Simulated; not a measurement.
# TiSe₂: a line through a two-coordinate scan

Aim: follow the energy of TiSe₂ (P-3m1, No. 164; 3 atoms in the cell) along one coordinate, lattice constant a (and b), with the other held at lattice constant c = 5.87 Å.

The COD entry that gives the cell may itself be a prediction, so a difference from it is no test against experiment.

Program: an electronic-structure code. Level of theory: DFT PBE+D3(BJ), scalar-relativistic, plane waves, PAW. These are calculated values, not measurements.

## (1) The starting structure

It takes space group P-3m1 (No. 164, trigonal). The conventional cell has a = 3.481 Å, b = 3.481 Å, c = 5.874 Å, α = 90.00°, β = 90.00°, γ = 120.00°. Around Ti (site symmetry -3m) lie 6 Se at 2.54 Å. Se (site symmetry 3m) is surrounded by 3 Ti at 2.54 Å.

Structure file:

```cif
data_structure
_symmetry_space_group_name_H-M 'P 1'
_symmetry_Int_Tables_number 1
_cell_length_a 3.4808
_cell_length_b 3.4808
_cell_length_c 5.8735
_cell_angle_alpha 90.000
_cell_angle_beta 90.000
_cell_angle_gamma 120.000
_cell_volume 61.63
loop_
_atom_site_label
_atom_site_type_symbol
_atom_site_fract_x
_atom_site_fract_y
_atom_site_fract_z
_atom_site_occupancy
Ti1 Ti 0.00000 0.00000 0.00000 1
Se1 Se 0.33333 0.66667 0.26464 1
Se2 Se 0.66667 0.33333 0.73536 1
```

It is the result of an earlier relaxation at this level (volume 20.54 Å³/atom; gap on the mesh: none (metal)).

## (2) Plan of the line

The energy is mapped over the lattice constants a and c of the conventional cell.

- lattice constant a (and b): 7 values from 3.376 to 3.585 Å
- lattice constant c: 7 values from 4.60 to 7.14 Å

Nothing else is relaxed (fractional coordinates fixed). Energies count from the relaxed crystal. Points are written as (first, second).

## (3) The run at (3.411 Å, 5.87 Å)

input.yaml reads:

```yaml
crystal:
  lattice:
    - [3.4111, 0.0, 0.0]
    - [-1.70555, 2.9540992548, 0.0]
    - [0.0, 0.0, 5.8735047351]
  atoms:
    - { symbol: Ti, position: [0.0, 0.0, 0.0] }
    - { symbol: Se, position: [0.3333333333, 0.6666666667, 0.2646433174] }
    - { symbol: Se, position: [0.6666666667, 0.3333333333, 0.7353566826] }
basis:
  ecutwfc: 520.0
kpoints:
  mp_grid: { grid: [15, 15, 8] }
hamiltonian:
  xc: pbe
  dispersion: d3bj
scf:
  occupations: { method: gaussian, width: 0.15 }
output:
  forces: true
  stress: true
  eigenvalues: true
  write_density: true
  write_potential: true
  elf: true
  volumetric_format: npy
```

Run with:

```sh
> dft run input.yaml --threads 2 --pin off --max-ram 4096MiB --backend cpu --events-out ev --progress --plain --runs-dir out
```

The program printed (excerpt; [...] marks lines left out):

```text
Warning: RAYON_NUM_THREADS=2 ignored (pool sized by the plan → 2); use --threads N
[...]
Pseudopotentials: kind: paw
Pseudopotential: Ti, paw, valence charge 12, recommended cutoff 420 eV (normal), Ti.paw
Pseudopotential: Se, paw, valence charge 16, recommended cutoff 420 eV (normal), Se.paw
Functional definition: PBE
[...]
Crystal: 3 atoms, lattice volume = 59.186 Å³
Basis set: ecut = 520 eV, 1605 PW (Γ), exchange–correlation on 54×54×90 points (8 copies of the dense FFT grid, shifted against one another)
Bands: 27, of which v1, the nominal top of the filled ones, is band 22 counted from 1 (21 counted from 0)
Symmetry: 12 space group operations
Space group: P-3m1 (ITA 164), of the structure as read, at distance tolerance 3.9e-5 Å
k-points: 192 of 1800
[...]
SCF iter   1: F=—  HF=-13442.445189 eV  |F-HF|=—  |Δ(HF+E_count)|=         —  Δρ=2.76e-3  dr2=1.14e-2  ethr=1.77e-3  ⟨swp⟩=4.8  Hψ=18512  notcnv=0
[...]
SCF iter   6: F=-13442.445248 eV  HF=-13442.445248 eV  |F-HF|=1.06e-8  |Δ(HF+E_count)|=   1.04e-7  Δρ=2.81e-6  dr2=1.12e-8  ethr=2.27e-10  ⟨swp⟩=9.3  Hψ=33875  notcnv=0
[...]
SCF converged after 6 iterations
Free energy (F): -13442.445248 eV
[...]
E sigma→0 (E₀):  -13442.440049 eV
Entropy (-TS):   -0.010397 eV (-3.466 meV/atom)
Fermi energy:    11.119604 eV
[...]
--- Forces (eV/Å), atoms counted from 1 ---
  atom   1  Ti    -0.00000000     0.00000000     0.00000000
  atom   2  Se     0.00000000    -0.00000000     0.33084743
  atom   3  Se    -0.00000000     0.00000000    -0.33084743
[...]
--- Stress (GPa, compression-positive) ---
        4.233140      -0.000000       0.000000
       -0.000000       4.233140       0.000000
        0.000000       0.000000       2.891066
  P = ⅓ Tr σ = 3.7858 GPa (37.858 kbar)
--- Band table (eV; the first three rows and the last of 192) ---
  k-point 0: bands = ["-46.2121", "-36.2856", "-36.2856", "-36.2855", "-36.2855", "-36.2760", "-36.2760", "-36.2752", "-36.2752", "-36.2706", "-36.2699", "-22.4758", "-22.4390", "-22.4390", "-3.3125", "-1.6505", "5.2249", "8.9343", "8.9343", "11.4138", "11.6608", "11.7239", "11.7239", [...]
[...]
```

Run time: 12 s. Hardware: 2 threads of Arm Neoverse V2, shared host; peak memory 0.58 GiB.

Density in the ac plane at y = 0.000 (fractional), which holds Ti.

Ten even steps from '0' (0.02 e/Å³) to '9' (10.16 e/Å³):
```
87310000000137
32100000000012
00000000000000
00000000000000
00000000000000
00000000000000
00000000000000
00000000000000
00000000000000
00000000000000
00000000000000
00000000000000
00000000000000
00000000000000
00000000000000
00000000000000
00000000000000
32100000000012
87310000000137
98510000000158
```
Columns run along a and rows up along c, over one cell in 14 and 20 even steps from the bottom left corner. Atoms in the plane (fractional): Ti at (0.00, 0.00).

ELF in the same plane.

Values, 12 rows by 6 columns:
```
0.53 0.49 0.21 0.50 0.21 0.50
0.09 0.13 0.63 0.71 0.63 0.13
0.10 0.34 0.71 0.74 0.71 0.34
0.08 0.26 0.66 0.73 0.66 0.26
0.03 0.09 0.36 0.49 0.36 0.09
0.01 0.02 0.07 0.11 0.07 0.02
0.03 0.09 0.36 0.49 0.36 0.09
0.08 0.26 0.66 0.73 0.66 0.26
0.10 0.34 0.71 0.74 0.71 0.34
0.09 0.13 0.63 0.71 0.63 0.13
0.53 0.50 0.21 0.50 0.21 0.49
0.00 0.65 0.07 0.26 0.07 0.65
```
Columns run along a and rows up along c, over one cell in 6 and 12 even steps from the bottom left corner. Atoms in the plane (fractional): Ti at (0.00, 0.00).

Both are smooth PAW fields of the valence electrons: close to the nuclei they are not physical.

Outside the cores ELF peaks at 0.85 beside Se, off the lines to its neighbours, 0.8 Å from Se; 0.80 on the Se–Ti line, 0.8 Å from Se.

Energy on the map's scale: 10 meV/atom.

## (4) Point (3.446 Å, 5.87 Å)

input.yaml, as its differences from that of step 3:

```diff
@@ -2,4 +2,4 @@
   lattice:
-    - [3.4111, 0.0, 0.0]
-    - [-1.70555, 2.9540992548, 0.0]
+    - [3.446, 0.0, 0.0]
+    - [-1.723, 2.9843235414, 0.0]
     - [0.0, 0.0, 5.8735047351]
@@ -22,5 +22 @@
   eigenvalues: true
-  write_density: true
-  write_potential: true
-  elf: true
-  volumetric_format: npy
```

Run with:

```sh
> dft run input.yaml --threads 2 --pin off --max-ram 4096MiB --backend cpu --events-out ev --progress --plain --runs-dir out
```

The program printed (excerpt; [...] marks lines left out):

```text
Warning: RAYON_NUM_THREADS=2 ignored (pool sized by the plan → 2); use --threads N
[...]
[... 4 set-up lines as earlier in the session ...]
[...]
Crystal: 3 atoms, lattice volume = 60.403 Å³
Basis set: ecut = 520 eV, 1629 PW (Γ), exchange–correlation on 54×54×90 points (8 copies of the dense FFT grid, shifted against one another)
Bands: 27, of which v1, the nominal top of the filled ones, is band 22 counted from 1 (21 counted from 0)
[... 2 set-up lines as earlier in the session ...]
k-points: 192 of 1800
[...]
SCF iter   1: F=—  HF=-13442.468852 eV  |F-HF|=—  |Δ(HF+E_count)|=         —  Δρ=2.87e-3  dr2=1.24e-2  ethr=1.77e-3  ⟨swp⟩=4.9  Hψ=18601  notcnv=0
[...]
SCF converged after 6 iterations
Free energy (F): -13442.468841 eV
[...]
E sigma→0 (E₀):  -13442.463717 eV
Entropy (-TS):   -0.010247 eV (-3.416 meV/atom)
Fermi energy:    10.796169 eV
[...]
--- Forces (eV/Å), atoms counted from 1 ---
  atom   1  Ti    -0.00000000     0.00000000     0.00000000
  atom   2  Se    -0.00000000     0.00000000     0.15879303
  atom   3  Se    -0.00000000    -0.00000000    -0.15879303
[...]
--- Stress (GPa, compression-positive) ---
        2.014230      -0.000000      -0.000000
        0.000000       2.014230      -0.000000
       -0.000000      -0.000000       1.358378
  P = ⅓ Tr σ = 1.7956 GPa (17.956 kbar)
--- Band table (eV; the first three rows and the last of 192) ---
  k-point 0: bands = ["-46.6090", "-36.5814", "-36.5814", "-36.5812", "-36.5812", "-36.5727", "-36.5727", "-36.5720", "-36.5720", "-36.5680", "-36.5673", "-22.8597", "-22.8337", "-22.8337", "-3.5138", "-1.8815", "5.0236", "8.5916", "8.5916", "11.1264", "11.3663", "11.3663", "11.3670", [...]
[...]
```

It took 8.8 s on 2 threads of Arm Neoverse V2, shared host; peak memory 0.58 GiB.

Energy on the map's scale: 2.5 meV/atom.

## (5) The run at (3.516 Å, 5.87 Å)

input.yaml, as its differences from that of step 4:

```diff
@@ -2,4 +2,4 @@
   lattice:
-    - [3.446, 0.0, 0.0]
-    - [-1.723, 2.9843235414, 0.0]
+    - [3.5156, 0.0, 0.0]
+    - [-1.7578, 3.0445989095, 0.0]
     - [0.0, 0.0, 5.8735047351]
```

Run with:

```sh
> dft run input.yaml --threads 2 --pin off --max-ram 4096MiB --backend cpu --events-out ev --progress --plain --runs-dir out
```

The program printed (excerpt; [...] marks lines left out):

```text
Warning: RAYON_NUM_THREADS=2 ignored (pool sized by the plan → 2); use --threads N
[...]
[... 4 set-up lines as earlier in the session ...]
[...]
Crystal: 3 atoms, lattice volume = 62.868 Å³
Basis set: ecut = 520 eV, 1689 PW (Γ), exchange–correlation on 54×54×90 points (8 copies of the dense FFT grid, shifted against one another)
Bands: 27, of which v1, the nominal top of the filled ones, is band 22 counted from 1 (21 counted from 0)
[... 1 set-up line as earlier in the session ...]
Space group: P-3m1 (ITA 164), of the structure as read, at distance tolerance 4.0e-5 Å
k-points: 192 of 1800
[...]
SCF iter   1: F=—  HF=-13442.469113 eV  |F-HF|=—  |Δ(HF+E_count)|=         —  Δρ=3.08e-3  dr2=1.44e-2  ethr=1.77e-3  ⟨swp⟩=5.0  Hψ=18655  notcnv=0
[...]
SCF converged after 6 iterations
Free energy (F): -13442.468934 eV
[...]
E sigma→0 (E₀):  -13442.464007 eV
Entropy (-TS):   -0.009853 eV (-3.284 meV/atom)
Fermi energy:    10.179429 eV
[...]
--- Forces (eV/Å), atoms counted from 1 ---
  atom   1  Ti     0.00000000    -0.00000000     0.00000000
  atom   2  Se     0.00000000    -0.00000000    -0.15222991
  atom   3  Se    -0.00000000     0.00000000     0.15222991
[...]
--- Stress (GPa, compression-positive) ---
       -1.877472       0.000000       0.000000
        0.000000      -1.877472       0.000000
        0.000000      -0.000000      -1.280313
  P = ⅓ Tr σ = -1.6784 GPa (-16.784 kbar)
--- Band table (eV; the first three rows and the last of 192) ---
  k-point 0: bands = ["-47.3674", "-37.1481", "-37.1481", "-37.1478", "-37.1478", "-37.1411", "-37.1411", "-37.1405", "-37.1405", "-37.1376", "-37.1371", "-23.5965", "-23.5863", "-23.5863", "-3.9008", "-2.3281", "4.6431", "7.9434", "7.9434", "10.5696", "10.6844", "10.6844", "10.7327", [...]
[...]
```

Wall time 8.7 s (2 threads of Arm Neoverse V2, shared host); peak memory 0.59 GiB.

Energy on the map's scale: 2.5 meV/atom.

## (6) Grid point (3.550 Å, 5.87 Å)

input.yaml, as its differences from that of step 5:

```diff
@@ -2,4 +2,4 @@
   lattice:
-    - [3.5156, 0.0, 0.0]
-    - [-1.7578, 3.0445989095, 0.0]
+    - [3.5504, 0.0, 0.0]
+    - [-1.7752, 3.0747365936, 0.0]
     - [0.0, 0.0, 5.8735047351]
```

Run with:

```sh
> dft run input.yaml --threads 2 --pin off --max-ram 4096MiB --backend cpu --events-out ev --progress --plain --runs-dir out
```

The program printed (excerpt; [...] marks lines left out):

```text
Warning: RAYON_NUM_THREADS=2 ignored (pool sized by the plan → 2); use --threads N
[...]
[... 4 set-up lines as earlier in the session ...]
[...]
Crystal: 3 atoms, lattice volume = 64.118 Å³
Basis set: ecut = 520 eV, 1761 PW (Γ), exchange–correlation on 54×54×90 points (8 copies of the dense FFT grid, shifted against one another)
Bands: 27, of which v1, the nominal top of the filled ones, is band 22 counted from 1 (21 counted from 0)
[... 2 set-up lines as earlier in the session ...]
k-points: 192 of 1800
[...]
SCF iter   1: F=—  HF=-13442.447739 eV  |F-HF|=—  |Δ(HF+E_count)|=         —  Δρ=3.16e-3  dr2=1.51e-2  ethr=1.77e-3  ⟨swp⟩=5.0  Hψ=18680  notcnv=0
[...]
SCF converged after 6 iterations
Free energy (F): -13442.447494 eV
[...]
E sigma→0 (E₀):  -13442.442652 eV
Entropy (-TS):   -0.009685 eV (-3.228 meV/atom)
Fermi energy:    9.885364 eV
[...]
--- Forces (eV/Å), atoms counted from 1 ---
  atom   1  Ti     0.00000000    -0.00000000     0.00000000
  atom   2  Se    -0.00000000    -0.00000000    -0.29239104
  atom   3  Se     0.00000000     0.00000000     0.29239104
[...]
--- Stress (GPa, compression-positive) ---
       -3.586720       0.000000      -0.000000
        0.000000      -3.586720       0.000000
       -0.000000      -0.000000      -2.408991
  P = ⅓ Tr σ = -3.1941 GPa (-31.941 kbar)
--- Band table (eV; the first three rows and the last of 192) ---
  k-point 0: bands = ["-47.7304", "-37.4207", "-37.4207", "-37.4204", "-37.4204", "-37.4143", "-37.4143", "-37.4138", "-37.4138", "-37.4115", "-37.4110", "-23.9505", "-23.9459", "-23.9459", "-4.0874", "-2.5446", "4.4624", "7.6362", "7.6362", "10.2989", "10.3585", "10.3585", "10.3660", [...]
[...]
```

Run time: 9 s. Hardware: 2 threads of Arm Neoverse V2, shared host; peak memory 0.6 GiB.

On the map this point reads 10 meV/atom.

## (7) Point (3.585 Å, 5.87 Å)

input.yaml, as its differences from that of step 6:

```diff
@@ -2,4 +2,4 @@
   lattice:
-    - [3.5504, 0.0, 0.0]
-    - [-1.7752, 3.0747365936, 0.0]
+    - [3.5852, 0.0, 0.0]
+    - [-1.7926, 3.1048742776, 0.0]
     - [0.0, 0.0, 5.8735047351]
```

Run with:

```sh
> dft run input.yaml --threads 2 --pin off --max-ram 4096MiB --backend cpu --events-out ev --progress --plain --runs-dir out
```

The program printed (excerpt; [...] marks lines left out):

```text
Warning: RAYON_NUM_THREADS=2 ignored (pool sized by the plan → 2); use --threads N
[...]
[... 4 set-up lines as earlier in the session ...]
[...]
Crystal: 3 atoms, lattice volume = 65.381 Å³
Basis set: ecut = 520 eV, 1761 PW (Γ), exchange–correlation on 54×54×90 points (8 copies of the dense FFT grid, shifted against one another)
Bands: 27, of which v1, the nominal top of the filled ones, is band 22 counted from 1 (21 counted from 0)
[... 2 set-up lines as earlier in the session ...]
k-points: 192 of 1800
[...]
SCF iter   1: F=—  HF=-13442.413165 eV  |F-HF|=—  |Δ(HF+E_count)|=         —  Δρ=3.22e-3  dr2=1.56e-2  ethr=1.77e-3  ⟨swp⟩=5.1  Hψ=18650  notcnv=0
[...]
SCF converged after 7 iterations
Free energy (F): -13442.412940 eV
[...]
E sigma→0 (E₀):  -13442.408139 eV
Entropy (-TS):   -0.009603 eV (-3.201 meV/atom)
Fermi energy:    9.600289 eV
[...]
--- Forces (eV/Å), atoms counted from 1 ---
  atom   1  Ti     0.00000000     0.00000000     0.00000000
  atom   2  Se    -0.00000000     0.00000000    -0.42272364
  atom   3  Se     0.00000000    -0.00000000     0.42272364
[...]
--- Stress (GPa, compression-positive) ---
       -5.153080       0.000000       0.000000
        0.000000      -5.153080      -0.000000
        0.000000      -0.000000      -3.424925
  P = ⅓ Tr σ = -4.5770 GPa (-45.770 kbar)
--- Band table (eV; the first three rows and the last of 192) ---
  k-point 0: bands = ["-48.0829", "-37.6861", "-37.6861", "-37.6856", "-37.6856", "-37.6801", "-37.6801", "-37.6798", "-37.6798", "-37.6780", "-37.6776", "-24.2950", "-24.2947", "-24.2947", "-4.2697", "-2.7567", "4.2879", "7.3395", "7.3395", "10.0118", "10.0118", "10.0333", "10.0423", [...]
[...]
```

It took 9.3 s on 2 threads of Arm Neoverse V2, shared host; peak memory 0.61 GiB.

Energy on the map's scale: 21 meV/atom.

## (8) What came out

```
lattice constant a (and b) (Å)  step  energy (meV/atom)  slope (meV/atom per Å)  pressure (GPa)  largest force on an atom (eV/Å)
                         3.376     –                 24                    −475             6.0                             0.51
                         3.411     3                 10                    −306             3.8                             0.33
                         3.446     4                2.5                    −147             1.8                             0.16
                         3.481     –                  0                       1             0.0                             0.00
                         3.516     5                2.5                     140            −1.7                             0.15
                         3.550     6                 10                     270            −3.2                             0.29
                         3.585     7                 21                     391            −4.6                             0.42
```

Energies count from the relaxed crystal. Rows without a step come from runs not printed here or follow by symmetry. Slopes come from the forces and the stress, not from differences of energies.

In words: Along the line the energy is lowest at 3.481 Å, 0 meV/atom from the zero. Energies and slopes round the minimum, fitted together, put the minimum at 3.4805 Å, with a curvature of about 4100 meV/atom per Å². The highest point, at 3.376 Å, lies 24 meV/atom above the lowest. This is one cut through a surface in two coordinates; it holds the map's lowest point. With the other coordinates free, the energies away from the reference would be the same or lower.
